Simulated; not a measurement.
**SnO2 with an O vacancy — gradients around a point defect**

Defect: an O vacancy, cell charge +2, 35 atoms; a supercell of SnO2 (rutile type, P4_2/mnm) built from a measured structure from the Crystallography Open Database (COD), with the ions relaxed around the defect (PBE).

```
CELL_PARAMETERS angstrom
4.73800 4.73800 0.00000
-4.73800 4.73800 0.00000
0.00000 0.00000 9.55950
ATOMIC_POSITIONS crystal
Sn 0.96412 0.00000 0.00000
Sn 0.01041 0.00000 0.33442
Sn 0.01041 0.00000 0.66558
Sn 0.49778 0.50000 0.00000
Sn 0.49512 0.50000 0.33402
Sn 0.49512 0.50000 0.66598
Sn 0.51171 0.00000 0.18178
Sn 0.50979 0.00000 0.50000
Sn 0.51171 0.00000 0.81822
Sn 0.00112 0.50000 0.16579
Sn 0.99328 0.50000 0.50000
Sn 0.00112 0.50000 0.83421
O 0.31173 0.00000 0.33593
O 0.31173 0.00000 0.66407
O 0.80243 0.50000 0.00000
O 0.80139 0.50000 0.32862
O 0.80139 0.50000 0.67138
O 0.48797 0.29997 0.16411
O 0.50308 0.30434 0.50000
O 0.48797 0.29997 0.83589
O 0.01102 0.81020 0.16083
O 0.00488 0.80504 0.50000
O 0.01102 0.81020 0.83917
O 0.66052 0.00000 0.00000
O 0.70722 0.00000 0.33596
O 0.70722 0.00000 0.66404
O 0.19387 0.50000 0.00000
O 0.19092 0.50000 0.33326
O 0.19092 0.50000 0.66674
O 0.48797 0.70003 0.16411
O 0.50308 0.69566 0.50000
O 0.48797 0.70003 0.83589
O 0.01102 0.18980 0.16083
O 0.00488 0.19496 0.50000
O 0.01102 0.18980 0.83917
```

Atom numbers follow the list; atoms alike are taken as one site, whose name carries the number of the first.

The vacancy sits at fractional position (0.3071, 0.0000, 0.0000).

All values are calculated (DFT, PBE, plane waves and PAW (field gradients read without the response of the frozen cores, which leaves them typically 4 to 6 % off), scalar-relativistic, 420 eV cutoff, Γ-centred 4×4×3 k-points, Fermi–Dirac smearing 0.01 eV, cell charge +2), not measured.

V_zz is the principal component of the electric field gradient with the largest magnitude, η = (V_xx − V_yy)/V_zz and C_Q = eQV_zz/h.

Moments used: Q(17O) = -25.58 mb. A dash for C_Q marks nuclei without such a moment.

**Question.** List the sites by distance from the defect with their parameters.

**Answer.** The run is not spin-polarised.

```
site  atoms alike  distance (Å)  to the next image (Å)  V_zz (10²¹ V/m²)     η  C_Q (MHz)
 Sn7            2          2.21                   5.61             11.15  0.14          –
 Sn1            1          2.30                   4.40             15.63  0.58          –
 O24            1          2.37                   4.33            -13.14  0.13       8.13
 O21            4          2.81                   5.12             -9.78  0.42       6.05
 O18            4          2.82                   5.09            -11.48  0.51       7.10
 O13            2          3.21                   6.35            -11.80  0.18       7.30
 O16            2          5.66                   5.66            -11.16  0.18       6.91
Sn11            1          6.20                   6.20              6.22  0.15          –
```

The nearest sites are listed, then the nearest (where missing) and the farthest of each element: 8 of 19 sites, with |V_zz| up to 11.41 on the others.

In the pure host the sites of O and Sn aren't cubic and carry a gradient already, which isn't given here, so their values aren't the defect's effect alone.

The defect repeats with the cell of 35 atoms, so it feels its images. O16 and Sn11 lie about as near to a second image as to the first, so V_zz and η there (zeros too) aren't those beside a lone defect. A uniform background compensates the cell's charge. Without spin–orbit coupling (the program notes it for Sn) the gradients can shift by some per cent, and by up to a factor of two as the program warns. The cell keeps the host's lattice, and with the defect in it the PBE pressure is 12 GPa (in a charged cell this depends on the convention for the mean potential).

The relaxation (5 steps) took 2.1 min of wall time (8.2 min of CPU time) and 2.8 GiB at its peak, on 4 threads of AMD EPYC 9R14 (Zen 4) (x86_64; 8 cores open to the job, memory cap 8.0 GiB, no GPU), a shared host with a load of 0.4 a core.
